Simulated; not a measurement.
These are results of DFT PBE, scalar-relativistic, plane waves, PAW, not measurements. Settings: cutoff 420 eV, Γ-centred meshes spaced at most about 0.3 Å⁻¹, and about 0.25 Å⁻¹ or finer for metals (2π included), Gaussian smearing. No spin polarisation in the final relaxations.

Temperature and zero-point effects are left out.

Two forms of GeF₂ were relaxed alike.

1.

```xyz
3
Lattice="4.0393 0.0000 0.0000 0.0000 4.0393 0.0000 0.0000 0.0000 2.6831" Properties=species:S:1:pos:R:3 pbc="T T T"
Ge    2.0196    2.0196    1.3416
F     0.0000    2.0196    1.3416
F     2.0196    0.0000    1.3416
```

2.

```xyz
6
Lattice="5.6199 0.0000 0.0000 0.0000 5.6199 0.0000 0.0000 0.0000 5.4945" Properties=species:S:1:pos:R:3 pbc="T T T"
Ge    0.0000    2.8099    2.2631
Ge    2.8099    0.0000    5.0103
F     4.1035    0.0000    3.7769
F     1.5163    0.0000    3.7769
F     0.0000    4.1035    1.0297
F     0.0000    1.5163    1.0297
```

Problem. Which is lower in energy, and by how much?

Solution. Cell 2 is lower, by 9 meV/atom. Cell 1 has space group P4/mmm (No. 123), 14.6 Å³/atom and no gap on its mesh; cell 2 has space group P4_2mc (No. 105), 28.9 Å³/atom and a gap of 3.64 eV. Counting F atoms around Ge (those within 1.25 times the shortest such distance or 1.15 times the sum of covalent radii, 1.27 where that leaves under three), cell 1 has Ge 4 and cell 2 has Ge 2. In cell 1, Ge has 4 F at 2.02 Å; F has 2 Ge at 2.02 Å. In cell 2, around Ge lie 2 F at 1.79 Å; around F lies 1 Ge at 1.79 Å. Both come from invented guesses. A third cell relaxed alike, in P2_12_12_1 (a cell as deposited in COD), lies 210 meV/atom below the lower of the two.

No dispersion correction is applied, so the spacing and binding between layers, chains or molecules are poorly described (P4_2mc), and this can change margins and order among such cells. Kohn–Sham gaps at this level usually fall short of measured ones. The zero gap of P4/mmm may come from the functional, which often closes small gaps. Cells relaxed within their symmetry can be saddle points.

The two cells are close in energy but bonded quite differently. The P4_2mc cell holds discrete, bent GeF₂ molecules with short bonds, as expected for Ge(II) with a stereochemically active lone pair of mainly 4s character. Its wide gap fits such localised, molecular states. In P4/mmm, each Ge sits in a square of bridging F with longer, weaker bonds, and the flat site leaves the lone pair no preferred side. The sheets stack with Ge directly above Ge at 2.6831 Å, longer than a normal single bond but close enough for 4s and 4p orbitals to overlap along the axis. This band broadening is one possible reason for the missing gap, beside the functional.

The small energy difference probably reflects a trade of strong terminal bonds against higher coordination. Neither cell is the ground state, since the P2_12_12_1 cell lies far lower. That agrees with the known crystal, where fluorine bridges link pyramidal Ge(II) centres into chains, combining extended bonding with room for the lone pair.

Cost: 3 of the runs behind this (PBE cell relaxation; inputs of 3 to 12 atoms) needed 19 s to 8.5 min of wall time each, on one thread of Intel Xeon Platinum 8259CL (Skylake/Cascade Lake). Launch command: `dft run input.yaml --threads 1 --pin off --max-ram 2560MiB --backend cpu --events-out ev --progress --plain --runs-dir out`. The hosts were shared, so the times are rough. The program was a development build.
